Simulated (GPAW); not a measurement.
HfB2:

```
Hf B
1.0
     3.14000    0.00000    0.00000
    -1.57000    2.71932    0.00000
     0.00000    0.00000    3.48000
Hf B
1 2
Direct
  0.00000 0.00000 0.00000
  0.66667 0.33333 0.50000
  0.33333 0.66667 0.50000
```

- Program: GPAW 26.7.0
- Task: relaxation of cell and atoms
- Functional: PBEsol
- Dispersion: D3(BJ)+ATM
- Potentials or basis: PAW data sets generated in the run's folder for this functional
- Cutoff: 800 eV
- Basis: pw
- k mesh: 7 × 7 × 6
- Occupations: fermi-dirac, width 0.05 eV
- Spin: no spin polarisation

At the start: pressure -8.2 GPa; volume 9.90 Å³/atom.

Task: Where does the relaxation end?

Result: Over 6 steps the energy falls by 8.0 meV/atom and the volume is 9.60 Å³/atom (-3.1 %); space group P6/mmm (No. 191, to 0.05 Å).

The path:
| step | energy change (eV) | largest force (eV/Å) | pressure (GPa) | volume (Å³) |
| --- | --- | --- | --- | --- |
| 1 | 0.0000 | 0.0000 | -8.16 | 29.71 |
| 2 | -0.0095 | 0.0000 | -6.38 | 29.50 |
| 3 | -0.0234 | 0.0000 | 0.28 | 28.76 |
| 4 | -0.0235 | 0.0000 | 0.07 | 28.78 |
| 5 | -0.0238 | 0.0000 | -0.24 | 28.81 |
| 6 | -0.0239 | 0.0000 | -0.19 | 28.80 |

Final structure:
```xyz
3
Lattice="3.1137 0.0000 0.0000 -1.5569 2.6966 0.0000 0.0000 0.0000 3.4304" Properties=species:S:1:pos:R:3 pbc="T T T"
Hf    0.0000    0.0000    0.0000
B     1.5569    0.8989    1.7152
B     0.0000    1.7977    1.7152
```

Caveat: the real-space grid changes only in steps as the cell moves; pairwise dispersion overbinds metals, which lowers pressure and volume.

Timing: the GPAW run behind this (3 atoms in its input) took 79 s of wall time on one thread of Arm Neoverse V2. The host was shared, so the time is rough.
